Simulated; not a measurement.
Runs of the program on PbS. Symmetry: P-6m2, No. 187, hexagonal system. The conventional cell has a = 4.090 Å, b = 4.090 Å, c = 3.788 Å, α = 90.00°, β = 90.00°, γ = 120.00°. Pb (site symmetry -6m2) is surrounded by 6 S at 3.03 Å. S (site symmetry -6m2) is surrounded by 6 Pb at 3.03 Å. Measurements of this composition are mostly on another form, of space group No. 225.

```csv
task,level,cell,k mesh,atoms under strain,gap on the mesh (eV),pressure (GPa),relaxed volume (Å³/atom)
phonons,PBEsol,as given,6 × 6 × 5,-,none,-,-
relaxation of cell and atoms,PBEsol+D4,relaxed,8 × 8 × 7,-,none,0.0,25.15
elastic constants,PBEsol,as given,6 × 6 × 5,relaxed,none,-2.9,-
relaxation of cell and atoms,PBEsol+D3(BJ),relaxed,8 × 8 × 7,-,none,0.0,(a)
relaxation of cell and atoms,RPBE+D3(BJ),relaxed,8 × 8 × 7,-,none,0.0,20.61
```

Alike in all rows: potentials or basis built-in PAW; no spin polarisation; cutoff (eV) 420; smearing fermi-dirac 0.05 eV.

Task: Fill in the values left out.

Result: (a) 24.71.

Caveats: the PAW data sets come from PBE, with cores solved anew for the run's functional, which leaves a small shift of forces and pressure; the plane-wave basis is chosen anew once the cell has moved, so the energies of steps on either side of that aren't comparable (some runs); pairwise dispersion overbinds metals, which lowers pressure and volume (some runs); some modes are imaginary (some runs); elastic constants of metals need much finer meshes, so these are rough (some runs); the volume moved by over 15 % (some runs).

A k mesh can miss the band edges, and the runs leave out spin-orbit coupling on Pb.

A gap of «none» marks a metal or a gap under the smearing width.

Wall-clock times: PBEsol phonon run, 8.3 s; PBEsol+D4 cell relaxation (2 atoms), 9.5 s; PBEsol+D3(BJ) cell relaxation (2 atoms), 10 s; RPBE+D3(BJ) cell relaxation (2 atoms), 13 s; PBEsol elastic-constant run (2 atoms), 27 s. They ran on 2 threads of Arm Neoverse V1. Launch command: `dft run input.yaml --threads 2 --pin off --max-ram 5632MiB --backend cpu --events-out ev --progress --plain --runs-dir out`. The times give a sense of scale, and aren't a controlled comparison. The hosts were shared, so the times are rough. The program was a development build.
